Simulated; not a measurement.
# Property card for TiFe

Level of theory: DFT PBE, scalar-relativistic, plane waves, PAW.

Settings: cutoff 420 eV, Γ-centred mesh 14×14×14 on the computed 2-atom cell, Gaussian smearing of 0.10 eV; no spin polarisation.

The structure is relaxed at this level of theory with its symmetry kept. Whether it is the stable form of this composition wasn't checked.

```cif
data_structure
_symmetry_space_group_name_H-M 'Pm-3m'
_symmetry_Int_Tables_number 221
_cell_length_a 2.9543
_cell_length_b 2.9543
_cell_length_c 2.9543
_cell_angle_alpha 90.000
_cell_angle_beta 90.000
_cell_angle_gamma 90.000
_cell_volume 25.79
loop_
_atom_site_label
_atom_site_type_symbol
_atom_site_symmetry_multiplicity
_atom_site_Wyckoff_symbol
_atom_site_fract_x
_atom_site_fract_y
_atom_site_fract_z
_atom_site_occupancy
Ti1 Ti 1 b 0.50000 0.50000 0.50000 1
Fe1 Fe 1 a 0.00000 0.00000 0.00000 1
```

Formation energy from the elements' standard states (uncorrected)?

-0.428 eV/atom.

Density of states at the Fermi level?

0.45 states/eV per cell.

Löwdin character within 0.5 eV of the Fermi level?

Fe 3d 57 %, Ti 3d 33 %, unprojected 5 %.

Bulk modulus?

192 GPa.

Its pressure derivative?

4.0.

Bader charges (e)?

Ti (1 in the cell) 1.17, Fe (1 in the cell) -1.17.

A ferromagnetic start lost its moments in a first run, so spin was left out; other magnetic orders weren't tried.

Run times: 11 of the runs behind this took 2.2 to 20 s of wall time each (median 2.8 s), on 1 to 4 threads of Arm Neoverse V2 (where recorded). For example: PBE single point (8 runs), 2.2 to 18 s each on one thread; PBE cell relaxation, 20 s on 2 threads. This isn't a like-for-like benchmark. Some hosts were shared with other jobs. The program was a development build.
